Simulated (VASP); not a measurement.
GdIn3:

```
Gd In
1.0
     4.63934    0.00000    0.00000
     0.00000    4.63934    0.00000
     0.00000    0.00000    4.63934
Gd In
1 3
Direct
  0.00000 0.00000 0.00000
  0.50000 0.50000 0.00000
  0.00000 0.50000 0.50000
  0.50000 0.00000 0.50000
```

The cell comes from a database or a generator and needn't be the stable form of this composition.

```yaml
Program: VASP 6.6.1
Task: relaxation of cell and atoms
Functional: BLYP
Potentials_or_basis: VASP PAW PBE potentials, release 64 (Gd, In_d)
Cutoff: 600 eV
k_mesh: 5 × 5 × 5
Occupations: fermi-dirac, width 0.05 eV
Spin: collinear spin, ferromagnetic start
Starting_moments: "[7.0, 0.0, 0.0, 0.0] μB"
```

At the start: pressure 5.3 GPa; volume 24.96 Å³/atom.

Problem. Where does the relaxation end?

Solution. Over 4 steps the energy falls by 41.7 meV/atom and the volume is 27.78 Å³/atom (+11.3 %); space group Pm-3m (No. 221, to 0.05 Å); moment 7.01 μB per cell.

The path:
```
step  energy change (eV)  largest force (eV/Å)  pressure (GPa)  volume (Å³)
   1              0.0000                0.0000            5.27        99.85
   2             -0.1658                0.0000           -0.23       112.21
   3             -0.1668                0.0000           -0.06       111.37
   4             -0.1668                0.0000           -0.01       111.14
```

Final structure:
```
Gd In
1.0
     4.80785    0.00000    0.00000
     0.00000    4.80785    0.00000
     0.00000    0.00000    4.80785
Gd In
1 3
Direct
  0.00000 0.00000 0.00000
  0.50000 0.50000 0.00000
  0.00000 0.50000 0.50000
  0.50000 0.00000 0.50000
```

Caveat: the PAW data sets were made with another functional, which shifts forces and pressure a little; without U or exact exchange the f levels are misplaced, which can shift volumes.

Run time: the BLYP cell relaxation behind this (4 atoms in its input) took 20 min of wall time on one MPI rank of Intel Xeon 6975P-C (Granite Rapids). Launch command: `mpirun -np 1 vasp_std > vasp.out`. The host was shared, so the time is rough.
